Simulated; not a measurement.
ScHg (Pm-3m); field of 300 T on the spins.

```xyz
2
Lattice="3.4800 0.0000 0.0000 0.0000 3.4800 0.0000 0.0000 0.0000 3.4800" Properties=species:S:1:pos:R:3 pbc="T T T"
Sc    1.7400    1.7400    1.7400
Hg    0.0000    0.0000    0.0000
```

Geometry: a structure as deposited in COD; nothing is relaxed.

Settings: PBE, 11×11×11 k mesh, Fermi–Dirac smearing of 0.08 eV. PAW means the program on its default frozen-core files. Site moments are integrated in spheres about the atoms. Start moments (μB): Sc1 0.05.

The self-consistent cycle went as follows.

```tsv
iteration	Harris–Foulkes energy less the last (meV)	density residual (eV)	M (μB)	∫|m| (μB)
1	-451.538	1.7e+00	0.0781	0.0781
2	-189.302	6.8e-01	0.1030	0.1030
3	-0.206	3.6e-02	0.1104	0.1105
4	0.650	3.3e-03	0.1199	0.1200
5	0.209	5.3e-04	0.1284	0.1285
6	0.176	4.1e-05	0.1341	0.1342
7	0.113	1.1e-05	0.1387	0.1388
8	0.055	1.6e-06	0.1425	0.1426
9	0.042	1.3e-06	0.1439	0.1440
10	0.014	3.4e-07	0.1498	0.1499
11	0.003	2.2e-07	0.1554	0.1555
12	0.000	2.2e-08	0.1596	0.1597
13	0.000	1.8e-09	0.1601	0.1602
14	0.000	1.4e-10	0.1603	0.1604
15	0.000	4.8e-12	0.1603	0.1604
```

Site moments (μB): Sc1 0.10, Hg2 0.01. Cell moment 0.16 μB.

The runs typed with the search for lower states off end where their start leads. Spin–orbit coupling is left out although heavy atoms are present. None of this fixes the real material's magnetic order: only patterns that fit the cell were computed, at zero temperature, with a functional that can overstate moments.

Run time: the run behind this (2 atoms in its input) took 6.7 s of wall time on one thread of Arm Neoverse V2, with a peak memory of 0.35 GiB. The command was `dft run input.yaml --threads 1 --pin off --max-ram 3072MiB --backend cpu --events-out ev --progress --plain --runs-dir out`. The host was shared with other jobs. The program was a development build.
